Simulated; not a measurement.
**Where the states of AgBiS₂ lie**

```yaml
crystal:
  lattice:
    - [2.02487, 1.16906, 6.36969]
    - [-2.02487, 1.16906, 6.36969]
    - [0.00000, -2.33812, 6.36969]
  atoms:
    - { symbol: Ag, position: [0.50000, 0.50000, 0.50000] }
    - { symbol: Bi, position: [0.00000, 0.00000, 0.00000] }
    - { symbol: S, position: [0.24741, 0.24741, 0.24741] }
    - { symbol: S, position: [0.75259, 0.75259, 0.75259] }
```

Conventional cell: a = 4.050 Å, b = 4.050 Å, c = 19.109 Å, α = 90.00°, β = 90.00°, γ = 120.00°. Around Ag (atom 1) lie 6 S at 2.80 Å. Bi (atom 2) is surrounded by 6 S at 2.86 Å. Around S (atom 3) lie 3 Ag at 2.80 Å and 3 Bi at 2.86 Å.

Structure from Materials Project entry mp-29678 (possibly hypothetical), not relaxed further.

No spin–orbit coupling, which matters for the heavy atoms here.

These are results of an electronic-structure code, DFT, PBEsol, all-electron LAPW, scalar-relativistic, not measurements.

The runs use a Γ-centred 8×8×8 k mesh, Fermi–Dirac smearing of 0.03 eV, basis error target 0.5 meV/atom, no spin polarisation.

(1) Which of the resolved shells contributes most in the top eV of the valence band?

(2) Where is the centre of the filled Ag 4d states between -14 eV and the top of the filled states?

(3) Tabulate the density of states.

Answers

(1) S 3p, with 65 % of all states there; Ag 4d follows with 21 %.

(2) -3.21 eV from the valence-band top.

(3) States per eV and cell, averaged over 0.6 eV, from -13.0 to 6.6 eV, with energies (bin centres) from the valence-band top; empty bins are left out. The partial columns, the largest 4 alone, are projections on Löwdin-orthogonalised atomic shells (those that the program's projection atoms carry: the occupied ones and, for some elements, an empty d or f shell; other empty shells have no column), summed over atoms of an element. Weights on diffuse s and p shells depend on that basis and aren't pure angular character.
```
E (eV)  total  S 3p  Ag 4d  Bi 6p  S 3s
 -12.8   1.76  0.04   0.02   0.18  1.23
 -12.2   3.26  0.01   0.05   0.26  2.79
 -11.0   0.30  0.04   0.00   0.00  0.03
 -10.4   1.58  0.17   0.01   0.01  0.35
  -9.8   0.95  0.10   0.01   0.01  0.29
  -9.2   0.51  0.06   0.00   0.00  0.19
  -5.6   0.94  0.51   0.08   0.29  0.02
  -5.0   2.67  1.41   0.43   0.65  0.04
  -4.4   5.20  2.22   2.10   0.64  0.04
  -3.8   5.90  1.76   3.66   0.19  0.05
  -3.2   7.08  1.35   5.28   0.24  0.05
  -2.6   4.75  1.78   2.38   0.38  0.05
  -2.0   3.64  2.09   0.96   0.36  0.06
  -1.4   2.87  1.66   0.73   0.26  0.06
  -0.8   2.86  1.84   0.61   0.17  0.05
  -0.2   0.75  0.51   0.14   0.03  0.01
   0.4   0.02  0.00   0.00   0.01  0.00
   1.0   0.82  0.13   0.01   0.44  0.09
   1.6   2.46  0.54   0.03   1.20  0.15
   2.2   2.39  0.65   0.03   1.34  0.06
   2.8   3.10  1.03   0.05   1.61  0.06
   3.4   1.21  0.46   0.02   0.61  0.01
   4.0   0.08  0.02   0.00   0.01  0.00
   4.6   2.74  0.48   0.01   0.21  0.04
   5.2   2.91  0.45   0.01   0.23  0.02
   5.8   1.28  0.08   0.00   0.05  0.00
   6.4   1.93  0.06   0.00   0.03  0.00
```

Timing: the run behind this (4 atoms in its input) took 2.7 min on one thread of Arm Neoverse V1, with a peak memory of 0.73 GiB. The command was `dft run input.yaml --threads 1 --pin off --max-ram 4096MiB --backend cpu --events-out ev --progress --plain --runs-dir out`. The host was shared, and the program was a development build.
